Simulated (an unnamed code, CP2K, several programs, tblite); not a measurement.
Energy against volume for Al2ZnSe4 (started from an entry of an open crystallographic database), at fixed shape and fractional coordinates, computed by several methods (PBE and r2SCAN, where shown, with plane waves in the unnamed code); the cell shown is that of r2SCAN. With free coordinates or axes held, a curve is too stiff, and on another method's shape its minimum isn't the method's own volume. Space group I-4 (No. 82), tetragonal; conventional cell a = 5.573 Å, c = 10.901 Å, 24.18 Å³ an atom. Al is surrounded by 4 Se at 2.40 Å; Zn is surrounded by 4 Se at 2.47 Å; Se is surrounded by 2 Al at 2.40 Å and 1 Zn at 2.47 Å. (Simulation; spin polarisation is off.) Energies count from each curve's lowest point; fits are third-order Birch-Murnaghan.

```yaml
crystal:
  lattice:
    - [-2.78630, 2.78630, 5.45074]
    - [2.78630, -2.78630, 5.45074]
    - [2.78630, 2.78630, -5.45074]
  atoms:
    - { symbol: Al, position: [0.75000, 0.25000, 0.50000] }
    - { symbol: Al, position: [0.50000, 0.50000, 0.00000] }
    - { symbol: Zn, position: [0.00000, 0.00000, 0.00000] }
    - { symbol: Se, position: [0.38007, 0.39272, 0.51021] }
    - { symbol: Se, position: [0.60728, 0.11748, 0.98735] }
    - { symbol: Se, position: [0.88252, 0.86986, 0.48979] }
    - { symbol: Se, position: [0.13014, 0.61993, 0.01265] }
```

PBE, on the shape of its own relaxed cell:
```tsv
V (Å³/atom)	E (meV/atom)
23.353	17.91
24.098	4.20
24.843	0.00
25.588	3.89
26.334	14.66
```
V₀ = 24.84 Å³ an atom and B₀ = 58 GPa.

light PBE (260 eV, its own mesh), on the shape of the cell shown:
```
V (Å³/atom)  E (meV/atom)
     22.246         71.18
     23.214         12.77
     24.181          0.00
     25.148          0.50
     26.115         19.31
     27.083         13.24
```
The points scatter about a smooth fit, as a low cutoff and a light mesh can make them, so no fit is quoted.

PBE/DZVP (CP2K), on the shape of the cell shown:
```csv
V (Å³/atom),E (meV/atom)
21.279,134.48
22.730,43.61
24.181,3.56
25.632,0.00
27.083,23.47
```
V₀ = 25.05 Å³ an atom and B₀ = 57 GPa.

PBE/SZV (CP2K), on the shape of the cell shown:

| V (Å³/atom) | E (meV/atom) |
| --- | --- |
| 21.279 | 311.98 |
| 22.730 | 158.29 |
| 24.181 | 64.87 |
| 25.632 | 15.68 |
| 27.083 | 0.00 |

The lowest point is an end point, so the minimum isn't bracketed.

GFN2-xTB (tblite), on the shape of the cell shown, as a cluster of 56 atoms at the zone centre:

| V (Å³/atom) | E (meV/atom) |
| --- | --- |
| 21.279 | 125.12 |
| 22.730 | 41.91 |
| 24.181 | 4.69 |
| 25.632 | 0.00 |
| 27.083 | 18.51 |

V₀ = 25.14 Å³ an atom and B₀ = 49 GPa.

Wall time of the runs, where recorded: PBE single point in the unnamed code (11 runs, 7 atoms), 0.9 to 13 s each on 2 threads. They ran on Arm Neoverse V1. The hosts were shared, and the unnamed code was a development build.
